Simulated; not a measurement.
**Structure relaxation of Ca₅Pb₃**

Level of theory: DFT PBE, scalar-relativistic, plane waves, PAW. Cutoff 420 eV, Γ-centred k mesh, Gaussian smearing, no spin polarisation in the final step.

A relaxed cell is given with its space group left out.

```
Ca Pb
1.0
     9.48747    0.00000    0.00000
    -4.74373    8.21639    0.00000
     0.00000    0.00000    6.91101
Ca Pb
10 6
Direct
  0.33333 0.66667 0.00000
  0.66667 0.33333 0.00000
  0.66667 0.33333 0.50000
  0.33333 0.66667 0.50000
  0.73202 0.00000 0.75000
  0.00000 0.73202 0.75000
  0.26798 0.26798 0.75000
  0.26798 0.00000 0.25000
  0.00000 0.26798 0.25000
  0.73202 0.73202 0.25000
  0.38614 0.00000 0.75000
  0.00000 0.38614 0.75000
  0.61386 0.61386 0.75000
  0.61386 0.00000 0.25000
  0.00000 0.61386 0.25000
  0.38614 0.38614 0.25000
```

Formation energies are uncorrected and refer to the elements' standard structures at the same level.

Q: What space group does it have?

A: P6_3/mcm (No. 193). Conventional cell: a = 9.487 Å, c = 6.911 Å. Ca on Wyckoff site d (4 atoms of the primitive cell) is coordinated by 6 Pb at 3.41 Å, 2 Ca at 3.46 Å and 6 Ca at 3.92 Å; Ca on Wyckoff site g (6 atoms of the primitive cell) has 3 Pb at 3.25–3.28 Å and 2 Pb at 3.63 Å (next Ca at 3.92 Å); Pb has 7 Ca at 3.25–3.41 Å, 2 Ca at 3.63 Å and 2 Pb at 4.08 Å.

Q: What is its formation energy per atom?

A: -0.53 eV/atom.

Q: Is it a metal?

A: Yes, bands cross the Fermi level on the 6×6×6 mesh.

The final run used a 6×6×6 mesh on its 16-atom cell and 0.10 eV smearing. The k mesh leaves about 4 meV/atom of noise in metals. Spin–orbit coupling is left out.

Cost: 2 runs of about 4.1 core-minutes in all, on Intel Xeon 6975P-C (Granite Rapids) (shared hosts).